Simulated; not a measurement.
This script for a band structure of LiMg, space group Cmmm with the DFT code, driven from Python holds a mistake.

`limg.py`
```python
# -*- coding: utf-8 -*-
'''Band structure of LiMg.'''

from collections import Counter
from pathlib import Path
import warnings

import dft as az
import matplotlib.pyplot as plt
import numpy as np
from pymatgen.core import Lattice, Structure
from pymatgen.io.ase import AseAtomsAdaptor


def main():
    warnings.simplefilter('ignore', az.DeckWarning)

    pmg_structure = Structure(
        Lattice([[1.724618, -2.461949, 0.0], [1.724618, 2.461949, 0.0], [0.0, 0.0, 4.888413]]),
        ['Li', 'Mg'],
        [
            [0.0, 0.0, 0.0],
            [0.5, 0.5, 0.5],
        ],
    )
    crystal = az.Crystal.from_ase(AseAtomsAdaptor.get_atoms(pmg_structure))

    # the path, as fractions of this cell reciprocal vectors
    path = [
        ('G', (0.0, 0.0, 0.0)),
        ('Y', (-0.5, 0.5, 0.0)),
        ('C_0', (-0.37268, 0.62732, 0.0)),
    ]
    setup = (
        crystal.calculation()
        .occupations(az.OccupationsMethod.FERMI_DIRAC, width=100 * az.meV)
        .kpoints(7, 7, 5)
        .functional('r2scan')
        .basis(48 * az.Ry)
        .band_structure([point for _, point in path], intervals=4)
        .density()
        .potential()
        .electron_localization_function()
        .output_files(volumetric_format='npy')
    )
    session = setup.session()
    planned = session.plan(threads=1)
    result = planned.execute()
    summary = result.report

    energy = summary['energy_ev']
    print('LiMg: {:.6f} eV = {:.6f} Ry = {:.6f} Ha'.format(energy, energy / 13.605693, energy / 27.211386))
    print('Fermi level {:.4f} eV, {} k-points, {} symmetry operations'.format(summary['fermi_energy_ev'], summary['n_kpoints'], summary['n_symmetry_ops']))

    told = Counter((n['data']['severity'], n['data']['kind']) for n in result.notices if n['event'] == 'notice')
    for (severity, kind), count in sorted(told.items()):
        print(f'{severity:8s} {kind} x{count}')

    folder = Path(result.write_results('fields'))
    for name in sorted(p.name for p in folder.glob('*.npy')):
        field = np.load(folder / name)
        print(f'{name:16s} {str(field.shape):16s} min {field.min():10.4f}  mean {field.mean():10.4f}  max {field.max():10.4f}')

    bands = result.band_structure()
    fermi = bands.fermi_energy_ev
    reciprocal = 2 * np.pi * np.linalg.inv(result.lattice.cell_ang).T
    steps = np.linalg.norm(np.diff(bands.kpoints_frac @ reciprocal, axis=0), axis=1)
    distance = np.concatenate([[0], np.cumsum(steps)])
    fig, ax = plt.subplots(figsize=(5, 4))
    for channel, colour in zip(bands.channels, ('C0', 'C3')):
        ax.plot(distance, channel.eigenvalues_ev - fermi, colour, lw=1)
    ax.set_xticks(distance[::4], [label for label, _ in path])
    ax.set(ylim=(-6, 6), ylabel='E - E_F (eV)', xlim=(0, distance[-1]))
    ax.grid(axis='x')
    fig.savefig('bands.png', dpi=100)
    first = bands.channels[0].eigenvalues_ev - fermi
    near = np.argsort(np.abs(first.mean(axis=0)))[:4]
    for band in sorted(near):
        print(f'band {band + 1}: {first[:, band].min():.3f} to {first[:, band].max():.3f} eV')


if __name__ == '__main__':
    main()
```

```console
$ python limg.py
Traceback (most recent call last):
  File "limg.py", line 83, in <module>
    main()
    ~~~~^^
  File "limg.py", line 51, in main
    energy = summary['energy_ev']
             ~~~~~~~^^^^^^^^^^^^^
KeyError: 'energy_ev'
$ echo $?
1
```

What is wrong, and how is it mended?

The fault: the report has no such key (the free energy stands under free_energy_ev). The correction:

```diff
--- before
+++ after
@@ -50,3 +50,3 @@
 
-    energy = summary['energy_ev']
+    energy = summary['free_energy_ev']
     print('LiMg: {:.6f} eV = {:.6f} Ry = {:.6f} Ha'.format(energy, energy / 13.605693, energy / 27.211386))
```

The mended script runs so:

`python limg.py` gives:
```text
LiMg: -2131.598021 eV = -156.669566 Ry = -78.334783 Ha
Fermi level 3.5082 eV, 48 k-points, 8 symmetry operations
audit    band_cg_iterations x1
audit    preconditioner_resolved x1
elf.npy          (27, 27, 45)     min     0.0149  mean     0.4098  max     0.9985
rho.npy          (27, 27, 45)     min     0.0519  mean     0.3132  max    29.9714
v_es.npy         (27, 27, 45)     min   -96.3687  mean     0.9620  max     6.3739
v_tot.npy        (27, 27, 45)     min  -112.0133  mean    -7.1380  max    -0.7200
band 6: -6.022 to 0.146 eV
band 7: -0.548 to 2.984 eV
band 8: 1.695 to 5.400 eV
band 9: 4.260 to 11.319 eV
```

What to keep in mind:
- Absolute energies stand on the zero of these potentials, so only differences at equal settings mean something. A total without «per atom» is that of the cell as typed.
- For a metal this k-point mesh is coarse: on a finer one energies can move by several to tens of meV an atom and pressures by half a GPa or more, differences at one mesh by less.
- An absolute Fermi energy rests on an arbitrary zero of the periodic potential and has no direct meaning.
- The fields are valence quantities on the plane-wave grid; their values near the nuclei depend on the potentials.
- The structure comes from a database of computed cells and needn't be a stable or known phase.
- Gaps and levels are Kohn-Sham values on a finite set of k-points.
- Cost: roughly 6 core-seconds.

(A comment or docstring line of the script was reworded after the run, the code is as it ran; lines on the test bed's own set-up are left out of the output.)
